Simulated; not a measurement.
## Straining SrGa₂

All numbers below come from DFT r2SCAN, scalar-relativistic, plane waves, PAW. (500 eV cutoff, 12×12×10 k-mesh, Gaussian smearing of 0.10 eV, no spin polarisation)

The relaxed crystal:

```xyz
3
Lattice="4.3165 0.0000 0.0000 -2.1582 3.7382 0.0000 0.0000 0.0000 4.7774" Properties=species:S:1:pos:R:3 pbc="T T T"
Sr    0.0000    0.0000    0.0000
Ga    0.0000    2.4921    2.3887
Ga    2.1582    1.2461    2.3887
```

Deformation: c alone is stretched, the rest of the cell is held and the atoms relax, all within the symmetry that the strain leaves. Energies are extrapolated to zero smearing.

| strain (%) | ΔE (meV/atom) | a (Å) | b (Å) | c (Å) |
| --- | --- | --- | --- | --- |
| -6.0 | 22.7 | 4.316 | 4.316 | 4.491 |
| -4.0 | 9.9 | 4.316 | 4.316 | 4.586 |
| -2.0 | 2.3 | 4.316 | 4.316 | 4.682 |
| +0.0 | 0.0 | 4.316 | 4.316 | 4.777 |
| +2.0 | 2.5 | 4.316 | 4.316 | 4.873 |
| +4.0 | 9.4 | 4.316 | 4.316 | 4.969 |
| +6.0 | 20.8 | 4.316 | 4.316 | 5.064 |

**Question.** What stiffness (1/V) d²E/dε² at zero strain does a cubic fit over all points give?

**Answer.** A cubic fit gives (1/V) d²E/dε² = 76 GPa at zero strain (the elastic constant along c at held a and b).

Timing: 7 of the runs behind this (r2SCAN single point; inputs of 3 atoms) needed 20 to 23 s of wall time each (median 20 s), on one thread (processor not recorded). The program was a development build.
